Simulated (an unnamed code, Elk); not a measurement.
## Where the states of HfOs lie

```
Hf Os
1.0
     3.23900    0.00000    0.00000
     0.00000    3.23900    0.00000
     0.00000    0.00000    3.23900
Hf Os
1 1
Cartesian
  0.0000 0.0000 0.0000
  1.6195 1.6195 1.6195
```

The cell is COD entry 1523505, as deposited and not checked against the literature; nothing was relaxed.

Spin–orbit coupling is left out, though it moves levels of the heavy atoms by tenths of an eV or more.

Computed with DFT, PBE, all-electron APW+lo, Dirac cores, scalar-relativistic bands in Elk 11.2.3 with local patches.

Settings: a Γ-centred 10×10×10 k mesh, Fermi–Dirac smearing of 0.0272 eV, R·Kmax = 8 on the mean sphere radius, lmax = 10, no spin polarisation; the unnamed code's LAPW agrees with Elk's plain run of this crystal in finding no gap (where the two part, Elk's levels and gaps are left out).

States per eV and cell, averaged over 0.4 eV, from -5.9 to 3.9 eV, with energies (bin centres) from the Fermi level; empty bins are left out. The partial columns, the largest 3 alone, are parts inside the muffin-tin spheres by angular momentum, or the part between the spheres (interstitial), summed over atoms of an element.

| E (eV) | total | Os d | interstitial | Hf d |
| --- | --- | --- | --- | --- |
| -5.8 | 0.95 | 0.15 | 0.45 | 0.08 |
| -5.4 | 1.35 | 0.31 | 0.59 | 0.13 |
| -5.0 | 1.58 | 0.51 | 0.64 | 0.18 |
| -4.7 | 2.24 | 0.86 | 0.86 | 0.25 |
| -4.3 | 2.35 | 0.94 | 0.88 | 0.28 |
| -3.9 | 1.34 | 0.60 | 0.47 | 0.15 |
| -3.5 | 2.29 | 1.27 | 0.65 | 0.26 |
| -3.1 | 3.45 | 1.94 | 0.92 | 0.44 |
| -2.7 | 2.57 | 1.43 | 0.68 | 0.32 |
| -2.3 | 3.29 | 1.85 | 0.86 | 0.35 |
| -2.0 | 3.44 | 1.88 | 0.92 | 0.37 |
| -1.6 | 2.35 | 1.16 | 0.69 | 0.25 |
| -1.2 | 1.42 | 0.72 | 0.41 | 0.12 |
| -0.8 | 0.47 | 0.15 | 0.19 | 0.04 |
| -0.4 | 0.29 | 0.06 | 0.12 | 0.04 |
| 0.0 | 0.28 | 0.06 | 0.11 | 0.07 |
| 0.4 | 0.53 | 0.24 | 0.13 | 0.12 |
| 0.7 | 1.87 | 1.01 | 0.36 | 0.34 |
| 1.1 | 2.38 | 1.10 | 0.50 | 0.56 |
| 1.5 | 2.39 | 0.85 | 0.57 | 0.76 |
| 1.9 | 2.83 | 0.84 | 0.71 | 1.04 |
| 2.3 | 2.37 | 0.65 | 0.60 | 0.92 |
| 2.7 | 2.04 | 0.51 | 0.50 | 0.88 |
| 3.1 | 1.29 | 0.24 | 0.30 | 0.65 |
| 3.4 | 0.93 | 0.17 | 0.22 | 0.48 |
| 3.8 | 0.71 | 0.14 | 0.16 | 0.37 |

Where is the centre of the filled Os d states between -15 eV and the top of the filled states?

-2.96 eV from the Fermi level.

Wall time with 2 atoms in the input: unnamed code, 36 s, on one thread (processor not recorded). The unnamed code was a development build.
